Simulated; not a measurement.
**33S nuclear quadrupole resonance in SnS**

Cell: an entry of the Crystallography Open Database (COD), ions relaxed with PBE at fixed cell.

```cif
data_SnS
_symmetry_space_group_name_H-M 'Pnma'
_symmetry_Int_Tables_number 62
_cell_length_a 11.2000
_cell_length_b 3.9870
_cell_length_c 4.3340
_cell_angle_alpha 90.000
_cell_angle_beta 90.000
_cell_angle_gamma 90.000
loop_
_atom_site_label
_atom_site_type_symbol
_atom_site_symmetry_multiplicity
_atom_site_Wyckoff_symbol
_atom_site_fract_x
_atom_site_fract_y
_atom_site_fract_z
Sn Sn 4 c 0.1191 0.2500 0.1173
S S 4 c 0.8528 0.2500 0.4766
```

One atom of each set is listed.

Computed with an electronic-structure code: DFT, PBE, plane waves and PAW (field gradients read without the response of the frozen cores, which leaves them typically 4 to 6 % off), scalar-relativistic, 420 eV cutoff, Γ-centred 3×7×7 k-points, Fermi–Dirac smearing 0.02 eV.

33S: I = 3/2, Q = -69.40 mb (year-2017 value). Static lattice, zero field.

Task: At which frequencies do the 33S NQR lines lie?

Result: For I = 3/2 there is one line, ν = (|C_Q|/2)(1 + η²/3)^½.

| site | atoms | V_zz (10²¹ V/m²) | C_Q (MHz) | η | line frequencies (MHz) |
| --- | --- | --- | --- | --- | --- |
| S | 4 | -3.03 | 5.09 | 0.00 | 2.54 |

Without spin–orbit coupling (the program notes it for Sn) the gradients can shift by some per cent, and by up to a factor of two, as the program warns.

The run behind this (8 atoms in its input) took 32 s on one thread of Intel Xeon 6975P-C (Granite Rapids), with a peak memory of 0.59 GiB. The command was `dft run input.yaml --threads 1 --pin off --max-ram 3072MiB --backend cpu --events-out ev --progress --plain --runs-dir out`. The host was shared, so the time is rough. The program was a development build.
